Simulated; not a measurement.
Runs of the program on BiO. The structure is trigonal, space group R3m (No. 160). Conventional cell: a = 4.000 Å, b = 4.000 Å, c = 9.367 Å, α = 90.00°, β = 90.00°, γ = 120.00°. Around Bi (site symmetry 3m) lie 4 O at 2.41 to 2.44 Å. O (site symmetry 3m) has 4 Bi at 2.41 to 2.44 Å as nearest neighbours. The cell comes from a database or a generator and needn't be the stable form of this composition.

```csv
task,level,potentials or basis,cell,k mesh,cutoff (eV),smearing,empty bands summed for spectra up to,optics k mesh,broadening,basis error allowed,mesh quality,gap on the mesh (eV),pressure (GPa),largest force (eV/Å)
optical spectrum,PBE,"all-electron LAPW, scalar-relativistic",as given,8 × 8 × 8,273,fermi-dirac 0.05 eV,10 eV,10 × 10 × 10,0.2 eV,0.002 eV/atom,not flagged,none,-,-
single point,RPBE,"all-electron LAPW, scalar-relativistic",as given,8 × 8 × 8,295,gaussian 0.1 eV,-,-,-,0.001 eV/atom,not flagged,none,(c),-
band structure,LDA,"all-electron LAPW, scalar-relativistic",as given,8 × 8 × 8,295,fermi-dirac 0.05 eV,-,-,-,0.001 eV/atom,not flagged,none,-5.0,0.04
band structure,PBEsol,"all-electron LAPW, scalar-relativistic",as given,8 × 8 × 8,295,fermi-dirac 0.05 eV,-,-,-,0.001 eV/atom,not flagged,none,-2.9,(a)
single point,PBE,"all-electron LAPW, scalar-relativistic","atoms moved at random, drawn with an rms of 0.02 Å",4 × 4 × 4,276,fermi-dirac 0.02 eV,-,-,-,0.002 eV/atom,coarse,none,0.5,(b)
single point,PBE,"all-electron LAPW, scalar-relativistic",as given,5 × 5 × 5,273,fermi-dirac 0.03 eV,-,-,-,0.002 eV/atom,coarse,none,0.4,0.02
single point,PBE,"all-electron LAPW, scalar-relativistic",as given,8 × 8 × 8,295,gaussian 0.02 eV,-,-,-,0.001 eV/atom,not flagged,none,0.4,0.01
density of states,PBE,all-electron PAW datasets made for the crystal,as given,8 × 8 × 8,280,fermi-dirac 0.05 eV,-,-,-,-,not flagged,none,0.4,0.01
single point,PBE,"all-electron LAPW, scalar-relativistic",as given,8 × 8 × 8,295,fermi-dirac 0.05 eV,-,-,-,0.001 eV/atom,not flagged,none,0.4,0.01
single point,PBE,"all-electron LAPW, scalar-relativistic",as given,8 × 8 × 8,295,gaussian 0.05 eV,-,-,-,0.001 eV/atom,not flagged,none,0.4,0.01
```

Alike in all rows: no spin polarisation.

Problem. Estimate the missing entries.

Solution. (a) 0.03; (b) 0.05; (c) 2.5.

Caveats: some runs use coarse meshes; spin-orbit coupling is left out, which moves the levels of the heavy elements; an odd number of electrons without spin polarisation forces a metal; a magnetic or distorted state may lie lower; the k mesh is thin for a metal, which can move the energy by tens of meV per atom (some runs); local fields and the highest empty bands are left out, which lowers the real part by some percent in wide-gap crystals (some runs); the program warned that the printed levels may be off, so bands, gaps and densities of states are rough (some runs).

A k mesh can miss the band edges, and the runs leave out spin-orbit coupling on Bi.

A gap of «none» marks a metal or a gap under the smearing width.

Not every run made on this cell is shown here.

Timing: 10 timed runs behind this (inputs of 2 atoms) took 8.5 s to 3 min of wall time each (median 54 s), on one thread of various Arm Neoverse and Intel Xeon processors. Of these: RPBE single point, 52 s; PBE single point (5 runs), 8.5 s to 1.7 min each; PBEsol band structure, 2.8 min; LDA band structure, 3 min. Launch command: `dft run input.yaml --threads 1 --pin off --max-ram 3072MiB --backend cpu --events-out ev --progress --plain --runs-dir out`. This isn't a like-for-like benchmark. The hosts were shared, so the times are rough. The program was a development build.
